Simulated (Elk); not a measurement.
# KCl (Sylvite) (Fm-3m) in Elk: a series of runs

One crystal, KCl (Sylvite), is run at these levels: PBEsol; tasks: equation of state.

Everything below comes from runs of Elk 11.2.3 (patched build). Logs are shortened: lines on timing, memory, paths and dates and some standing lists are left out, and cuts for length are marked.

### 1 The crystal as given

Symmetry: Fm-3m, No. 225, cubic system. Conventional cell: a = 6.293 Å, b = 6.293 Å, c = 6.293 Å, α = 90.00°, β = 90.00°, γ = 90.00°. K (site symmetry m-3m) has 6 Cl at 3.15 Å as nearest neighbours. Around Cl (site symmetry m-3m) lie 6 K at 3.15 Å.

### 2 Equation of state, PBEsol, 29.28 Å³/atom (volume scaled by 0.94)

Input file elk.in:

```
tasks
  0

xctype
  22

rgkmax
  10.0

gmaxvr
  20.0

lmaxapw
  10

lmaxo
  8

nrmtscf
  1.5

nxlo
  2

lorbcnd
  .true.

nempty
  8

epspot
  1e-06

epsengy
  1e-05

maxscl
  120

stype
  3

swidth
  0.001837466

tforce
  .true.

sppath
  './'

avec
  0.00000000000 5.82458624445 5.82458624445
  5.82458624445 0.00000000000 5.82458624445
  5.82458624445 5.82458624445 0.00000000000

atoms
  2
  'K.in'
  1
  0.0000000000 0.0000000000 0.0000000000   0.000 0.000 0.000
  'Cl.in'
  1
  0.5000000000 0.5000000000 0.5000000000   0.000 0.000 0.000

ngridk
  7 7 7
```

Input file K.in:

```
 'K'                                        : spsymb
 'potassium'                                : spname
  -19.0000                                  : spzn
   71271.84090                              : spmass
  0.458831E-06    2.4000    60.4167    500    : rminsp, rmt, rmaxsp, nrmt
   8                                        : nstsp
   1   0   1   2.00000  T                   : nsp, lsp, ksp, occsp, spcore
   2   0   1   2.00000  T
   2   1   1   2.00000  T
   2   1   2   4.00000  T
   3   0   1   2.00000  F
   3   1   1   2.00000  F
   3   1   2   4.00000  F
   4   0   1   1.00000  F
   1                                        : apword
    0.1500   0  F                           : apwe0, apwdm, apwve
   0                                        : nlx
  5    : nlorb
   0   2                                    : lorbl, lorbord
    0.1500   0  F                           : lorbe0, lorbdm, lorbve
    0.1500   1  F
   1   2                                    : lorbl, lorbord
    0.1500   0  F                           : lorbe0, lorbdm, lorbve
    0.1500   1  F
   0   2                                    : lorbl, lorbord
    0.1500   0  F                           : lorbe0, lorbdm, lorbve
   -1.2928   0  T
   1   2                                    : lorbl, lorbord
    0.1500   0  F                           : lorbe0, lorbdm, lorbve
   -0.6889   0  T
   2   2
    0.3000   0  F
    0.3000   1  F
```

Input file Cl.in:

```
 'Cl'                                       : spsymb
 'chlorine'                                 : spname
  -17.0000                                  : spzn
   64626.86550                              : spmass
  0.485071E-06    2.2000    34.3879    400    : rminsp, rmt, rmaxsp, nrmt
   7                                        : nstsp
   1   0   1   2.00000  T                   : nsp, lsp, ksp, occsp, spcore
   2   0   1   2.00000  T
   2   1   1   2.00000  T
   2   1   2   4.00000  T
   3   0   1   2.00000  F
   3   1   1   2.00000  F
   3   1   2   3.00000  F
   1                                        : apword
    0.1500   0  F                           : apwe0, apwdm, apwve
   0                                        : nlx
  4    : nlorb
   0   2                                    : lorbl, lorbord
    0.1500   0  F                           : lorbe0, lorbdm, lorbve
    0.1500   1  F
   1   2                                    : lorbl, lorbord
    0.1500   0  F                           : lorbe0, lorbdm, lorbve
    0.1500   1  F
   0   2                                    : lorbl, lorbord
    0.1500   0  F                           : lorbe0, lorbdm, lorbve
   -0.7601   0  T
   2   2
    0.3000   0  F
    0.3000   1  F
```

Potentials or basis: APW+lo converged.

Run with:

```bash
> OMP_NUM_THREADS=2 elk
```

INFO.OUT:

```text
┌─────────────────────────┐
│ Elk code version 11.2.3 │
└─────────────────────────┘

All units are atomic (Hartree, Bohr, etc.)

┌─────────────────────────────────────────────────┐
│ Ground-state run starting from atomic densities │
└─────────────────────────────────────────────────┘

Lattice vectors :
   0.000000000       5.824586244       5.824586244
   5.824586244       0.000000000       5.824586244
   5.824586244       5.824586244       0.000000000

Reciprocal lattice vectors :
 -0.5393675227      0.5393675227      0.5393675227
  0.5393675227     -0.5393675227      0.5393675227
  0.5393675227      0.5393675227     -0.5393675227

Unit cell volume      :    395.2075533
Brillouin zone volume :   0.6276454267

Muffin-tin inner radius fraction :   0.1000000000E-01

Nuclei treated as point charges

Species : 1 (K)
 parameters loaded from : K.in
 name : potassium
 nuclear charge    :   -19.00000000
 electronic charge :    19.00000000
 atomic mass :    71271.84090
 muffin-tin radius :    2.400000000
 number of radial points in muffin-tin :    749
 inner part over the whole radius :   0.9995722189E-02
 number on inner part of muffin-tin    :    532
 approximate nuclear radius :   0.6514746337E-04
 number of mesh points to nuclear radius :    254
 atomic positions (lattice), magnetic fields (Cartesian) :
  1 :   0.00000000  0.00000000  0.00000000    0.00000000  0.00000000  0.00000000

Species : 2 (Cl)
 parameters loaded from : Cl.in
 name : chlorine
 nuclear charge    :   -17.00000000
 electronic charge :    17.00000000
 atomic mass :    64626.86550
 muffin-tin radius :    2.200000000
 number of radial points in muffin-tin :    597
 inner part over the whole radius :   0.9857156709E-02
 number on inner part of muffin-tin    :    422
 approximate nuclear radius :   0.6305718926E-04
 number of mesh points to nuclear radius :    201
 atomic positions (lattice), magnetic fields (Cartesian) :
  1 :   0.50000000  0.50000000  0.50000000    0.00000000  0.00000000  0.00000000

Total number of atoms per unit cell :    2
Total muffin-tin volume :    102.5080739
 ratio of muffin-tin to unit cell volume :   0.2593778207

Spin treatment :
 spin-unpolarised

Number of Bravais lattice symmetries :   48
Number of crystal symmetries         :   48
Crystal has inversion symmetry
Real symmetric eigensolver will be used

k-point grid :      7     7     7
k-point offset :    0.000000000       0.000000000       0.000000000
k-point set is reduced with full crystal symmetry group
Total number of k-points :       20

Muffin-tin radius times maximum |G+k| :    10.00000000
 using average radius
Maximum |G+k| for APW functions       :    4.347826087
Maximum (1/2)|G+k|²                   :    9.451795841
Maximum |G| for potential and density :    20.00000000
Constant for pseudocharge density :   12
 order of it for each species :   19  19
 order of it for pair densities of each species (exact exchange by exxq0 0: 21) :   19  17
Radial integration step length :    1

G-vector grid sizes :     54    54    54
Number of G-vectors :    53377

Maximum angular momentum used for
 APW functions            :   10
 outer part of muffin-tin :    8
 inner part of muffin-tin :    2

Total nuclear charge    :   -36.00000000
Total core charge       :    20.00000000
Total valence charge    :    16.00000000
Total excess charge     :    0.000000000
Total electronic charge :    36.00000000

Effective Wigner radius, rₛ :    1.378726243

Number of empty states         :     16
Total number of valence states :     25
Total number of core states    :     20

Conduction state local-orbitals added automatically
Third-order local-orbitals added for an l without core states : F
Total number of local-orbitals :    217

Exchange-correlation functional :     22     0     0
 PBEsol, Phys. Rev. Lett. 100, 136406 (2008)
 gradient requirement :    1
 generalised gradient approximation (GGA)

Smearing type :    3
[... 16 lines left out ...]

Energies :
 Fermi                       :    -0.10857247282942
 sum of occupied eigenvalues :     -611.86668841539
 electron kinetic            :      1068.9208408789
 core electron kinetic       :      1014.3793856486
 Coulomb                     :     -2071.3171956113
 Coulomb potential           :     -1597.7029766088
 nuclear-nuclear             :     -158.12830461974
 electron-nuclear            :     -2231.3567435095
 Madelung                    :     -1272.4657073069
 xc potential                :     -83.084552685536
 exchange                    :     -58.586802540418
 correlation                 :     -1.6522050790693
 electron entropic           :    -0.43508325870952E-11
 total energy                :     -1062.6353623519

Density of states at Fermi energy :   0.5442287046E-07
 (states/Hartree/unit cell)

Estimated indirect band gap :   0.2161466860
 from k-point 1 to k-point 1
Estimated direct band gap   :   0.2161466860
 at k-point 1

Charges :
 core                        :    20.00000000
 valence                     :    16.00000000
 interstitial                :    2.613505591
 muffin-tins (core leakage)
  species : 1 (K)
   atom 1                    :    17.55434640     ( -0.6272471804E-06)
  species : 2 (Cl)
   atom 1                    :    15.83214801     (  0.1386450809E-04)
 total in muffin-tins        :    33.38649441
 total calculated charge     :    35.99997877
 total charge                :    36.00000000
 error                       :   0.2123032733E-04

┌─────────────────┐
│ Loop number : 2 │
└─────────────────┘

Energies :
 Fermi                       :    -0.10709006143477
 sum of occupied eigenvalues :     -611.82491279139
 electron kinetic            :      1068.3766457784
 core electron kinetic       :      1014.0371107843
 Coulomb                     :     -2071.3049775705
 Coulomb potential           :     -1597.7049969566
 nuclear-nuclear             :     -158.12830461974
 electron-nuclear            :     -2231.3290958518
 Madelung                    :     -1272.4524790922
 xc potential                :     -82.496561613171
 exchange                    :     -58.585443266808
 correlation                 :     -1.6521934901440
 electron entropic           :    -0.43492690355930E-11
 total energy                :     -1063.1659685491

Density of states at Fermi energy :   0.5442162626E-07
 (states/Hartree/unit cell)

Estimated indirect band gap :   0.2156701751
 from k-point 1 to k-point 1
Estimated direct band gap   :   0.2156701751
 at k-point 1

Charges :
 core                        :    20.00000000
 valence                     :    16.00000000
 interstitial                :    2.615684943
 muffin-tins (core leakage)
  species : 1 (K)
   atom 1                    :    17.55511858     ( -0.6272666191E-06)
  species : 2 (Cl)
   atom 1                    :    15.82919648     (  0.1387408343E-04)
 total in muffin-tins        :    33.38431506
 total calculated charge     :    35.99997876
 total charge                :    36.00000000
 error                       :   0.2123911283E-04

RMS change in Kohn-Sham potential (target) :   0.2912531422     (  0.1000000000E-05)
Absolute change in total energy (target)   :   0.5306061972     (  0.1000000000E-04)

[... 13 loops left out; their totals and residuals stand in TOTENERGY.OUT and RMSDVS.OUT ...]

┌──────────────────┐
│ Loop number : 16 │
└──────────────────┘

Energies :
 Fermi                       :     0.28790880111661E-01
 sum of occupied eigenvalues :     -607.71823359920
 electron kinetic            :      1068.5879990140
 core electron kinetic       :      1014.2339690640
 Coulomb                     :     -2070.7019820065
 Coulomb potential           :     -1597.6985361321
 nuclear-nuclear             :     -158.12830461974
 electron-nuclear            :     -2229.9901944865
 Madelung                    :     -1271.8527139405
 xc potential                :     -78.607696481154
 exchange                    :     -58.520467507583
 correlation                 :     -1.6518061680591
 electron entropic           :    -0.42723263732319E-11
 total energy                :     -1062.2862566681

Density of states at Fermi energy :   0.5442165521E-07
 (states/Hartree/unit cell)

Estimated indirect band gap :   0.1922350004
 from k-point 1 to k-point 1
Estimated direct band gap   :   0.1922350004
 at k-point 1

Charges :
 core                        :    20.00000000
 valence                     :    16.00000000
 interstitial                :    2.720683230
 muffin-tins (core leakage)
  species : 1 (K)
   atom 1                    :    17.60211127     ( -0.6275456119E-06)
  species : 2 (Cl)
   atom 1                    :    15.67720550     (  0.1406853808E-04)
 total in muffin-tins        :    33.27931677
 total calculated charge     :    35.99997871
 total charge                :    36.00000000
 error                       :   0.2128745394E-04

RMS change in Kohn-Sham potential (target) :   0.3605196695E-08 (  0.1000000000E-05)
Absolute change in total energy (target)   :   0.2324928573E-05 (  0.1000000000E-04)

Convergence targets achieved

┌──────────────────┐
│ Loop number : 17 │
└──────────────────┘

Energies :
 Fermi                       :     0.28790883393016E-01
 sum of occupied eigenvalues :     -607.71823352643
 electron kinetic            :      1068.5879991067
 core electron kinetic       :      1014.2339690871
 Coulomb                     :     -2070.7019820336
 Coulomb potential           :     -1597.6985361176
 nuclear-nuclear             :     -158.12830461974
 electron-nuclear            :     -2229.9901945501
 Madelung                    :     -1271.8527139748
 xc potential                :     -78.607696515549
 exchange                    :     -58.520467510472
 correlation                 :     -1.6518061680643
 electron entropic           :    -0.42723263244752E-11
 total energy                :     -1062.2862566054

Density of states at Fermi energy :   0.5442165513E-07
 (states/Hartree/unit cell)

Estimated indirect band gap :   0.1922350019
 from k-point 1 to k-point 1
Estimated direct band gap   :   0.1922350019
 at k-point 1

Charges :
 core                        :    20.00000000
 valence                     :    16.00000000
 interstitial                :    2.720683228
 muffin-tins (core leakage)
  species : 1 (K)
   atom 1                    :    17.60211127     ( -0.6275461875E-06)
  species : 2 (Cl)
   atom 1                    :    15.67720550     (  0.1406853854E-04)
 total in muffin-tins        :    33.27931677
 total calculated charge     :    35.99997871
 total charge                :    36.00000000
 error                       :   0.2128745395E-04

┌──────────────────────────────┐
│ Self-consistent loop stopped │
└──────────────────────────────┘

Wrote STATE.OUT

Warning : forces can be off the total's slope at a low rgkmax or by a GGA

Forces :
 species :    1 (K)
  atom :    1
   Hellmann-Feynman          :    -0.00000000   -0.00000000   -0.00000000
   IBS                       :     0.00000000    0.00000000    0.00000000
   total force               :     0.00000000   -0.00000000   -0.00000000
   total magnitude           :     0.00000000
 species :    2 (Cl)
  atom :    1
   Hellmann-Feynman          :     0.00000000   -0.00000000   -0.00000000
   IBS                       :    -0.00000000    0.00000000    0.00000000
   total force               :    -0.00000000    0.00000000    0.00000000
   total magnitude           :     0.00000000
```

Wall time 43 s (2 threads of Arm Neoverse V1, shared host); peak memory 0.24 GiB.

What came out:

| Item | Value |
| --- | --- |
| Free energy | -28906.2816 eV |
| Band gap on the k mesh | 5.23 eV, direct |

### 3 Equation of state, PBEsol, 29.90 Å³/atom (volume scaled by 0.96)

Changes to elk.in since step 2:

```diff
@@ -52,5 +52,5 @@
 avec
-  0.00000000000 5.82458624445 5.82458624445
-  5.82458624445 0.00000000000 5.82458624445
-  5.82458624445 5.82458624445 0.00000000000
+  0.00000000000 5.86560580888 5.86560580888
+  5.86560580888 0.00000000000 5.86560580888
+  5.86560580888 5.86560580888 0.00000000000
```

K.in is that of step 2.

Cl.in is that of step 2.

Potentials or basis: APW+lo converged.

Run with:

```bash
> OMP_NUM_THREADS=2 elk
```

It took 44 s on 2 threads of Arm Neoverse V1, shared host; peak memory 0.24 GiB.

Results (log left out):

```yaml
Free_energy: -28906.2859 eV
Band_gap_on_the_k_mesh: 5.16 eV, direct
```

### 4 Equation of state, PBEsol, 30.53 Å³/atom (volume scaled by 0.98)

Changes to elk.in since step 3:

```diff
@@ -52,5 +52,5 @@
 avec
-  0.00000000000 5.86560580888 5.86560580888
-  5.86560580888 0.00000000000 5.86560580888
-  5.86560580888 5.86560580888 0.00000000000
+  0.00000000000 5.90605954113 5.90605954113
+  5.90605954113 0.00000000000 5.90605954113
+  5.90605954113 5.90605954113 0.00000000000
```

K.in is that of step 3.

Cl.in is that of step 3.

Run with:

```bash
> OMP_NUM_THREADS=2 elk
```

It took 45 s on 2 threads of Arm Neoverse V1, shared host; peak memory 0.24 GiB.

Results (log left out):

- Free energy: -28906.2869 eV
- Band gap on the k mesh: 5.09 eV, direct

Caveat: an odd mesh through Γ misses points on the zone boundary, where band edges often lie.

### 5 Equation of state, PBEsol, 31.15 Å³/atom

Changes to elk.in since step 4:

```diff
@@ -52,5 +52,5 @@
 avec
-  0.00000000000 5.90605954113 5.90605954113
-  5.90605954113 0.00000000000 5.90605954113
-  5.90605954113 5.90605954113 0.00000000000
+  0.00000000000 5.94596655935 5.94596655935
+  5.94596655935 0.00000000000 5.94596655935
+  5.94596655935 5.94596655935 0.00000000000
```

K.in is that of step 4.

Cl.in is that of step 4.

Run with:

```bash
> OMP_NUM_THREADS=2 elk
```

Run time: 47 s. Hardware: 2 threads of Arm Neoverse V1, shared host; peak memory 0.25 GiB.

It converged, with:

```
Free energy            : -28906.2851 eV
Band gap on the k mesh : 5.03 eV, direct
```

Caveat: an odd mesh through Γ misses points on the zone boundary, where band edges often lie.

### 6 Equation of state, PBEsol, 31.77 Å³/atom (volume scaled by 1.02)

Changes to elk.in since step 5:

```diff
@@ -52,5 +52,5 @@
 avec
-  0.00000000000 5.94596655935 5.94596655935
-  5.94596655935 0.00000000000 5.94596655935
-  5.94596655935 5.94596655935 0.00000000000
+  0.00000000000 5.98534496883 5.98534496883
+  5.98534496883 0.00000000000 5.98534496883
+  5.98534496883 5.98534496883 0.00000000000
```

K.in is that of step 5.

Cl.in is that of step 5.

Potentials or basis: APW+lo converged.

Run with:

```bash
> OMP_NUM_THREADS=2 elk
```

It took 48 s on 2 threads of Arm Neoverse V1, shared host; peak memory 0.26 GiB.

The run converged. Its results:

| Quantity | Value |
| --- | --- |
| Free energy | -28906.2806 eV |
| Band gap on the k mesh | 4.97 eV, direct |

Caveat: an odd mesh through Γ misses points on the zone boundary, where band edges often lie.

### 7 Equation of state, PBEsol, 32.40 Å³/atom (volume scaled by 1.04)

Changes to elk.in since step 6:

```diff
@@ -52,5 +52,5 @@
 avec
-  0.00000000000 5.98534496883 5.98534496883
-  5.98534496883 0.00000000000 5.98534496883
-  5.98534496883 5.98534496883 0.00000000000
+  0.00000000000 6.02421193434 6.02421193434
+  6.02421193434 0.00000000000 6.02421193434
+  6.02421193434 6.02421193434 0.00000000000
```

K.in is that of step 6.

Cl.in is that of step 6.

Run with:

```bash
> OMP_NUM_THREADS=2 elk
```

Wall time 51 s (2 threads of Arm Neoverse V1, shared host); peak memory 0.26 GiB.

Results (log left out):

```yaml
Free_energy: -28906.2740 eV
Band_gap_on_the_k_mesh: 4.91 eV, direct
```

Caveat: an odd mesh through Γ misses points on the zone boundary, where band edges often lie.

### 8 Equation of state, PBEsol, 33.02 Å³/atom (volume scaled by 1.06)

Changes to elk.in since step 7:

```diff
@@ -52,5 +52,5 @@
 avec
-  0.00000000000 6.02421193434 6.02421193434
-  6.02421193434 0.00000000000 6.02421193434
-  6.02421193434 6.02421193434 0.00000000000
+  0.00000000000 6.06258374567 6.06258374567
+  6.06258374567 0.00000000000 6.06258374567
+  6.06258374567 6.06258374567 0.00000000000
```

K.in is that of step 7.

Cl.in is that of step 7.

Run with:

```bash
> OMP_NUM_THREADS=2 elk
```

It took 52 s on 2 threads of Arm Neoverse V1, shared host; peak memory 0.27 GiB.

The run converged. Its results:

```yaml
Free_energy: -28906.2653 eV
Band_gap_on_the_k_mesh: 4.85 eV, direct
```

Caveat: an odd mesh through Γ misses points on the zone boundary, where band edges often lie.

### 9 Equation of state, PBEsol

Potentials or basis: APW+lo converged.

No new run: the results of the series are fitted here.

Results:

```yaml
Equilibrium_volume: 30.42 Å³/atom
Bulk_modulus: 18.4 GPa
Pressure_derivative_of_the_bulk_modulus: 5.0
```

Energy against volume, from the lowest point:
| volume (Å³/atom) | energy (meV/atom) |
| --- | --- |
| 29.282 | 2.64 |
| 29.905 | 0.51 |
| 30.528 | 0.00 |
| 31.151 | 0.93 |
| 31.774 | 3.14 |
| 32.397 | 6.46 |
| 33.020 | 10.80 |
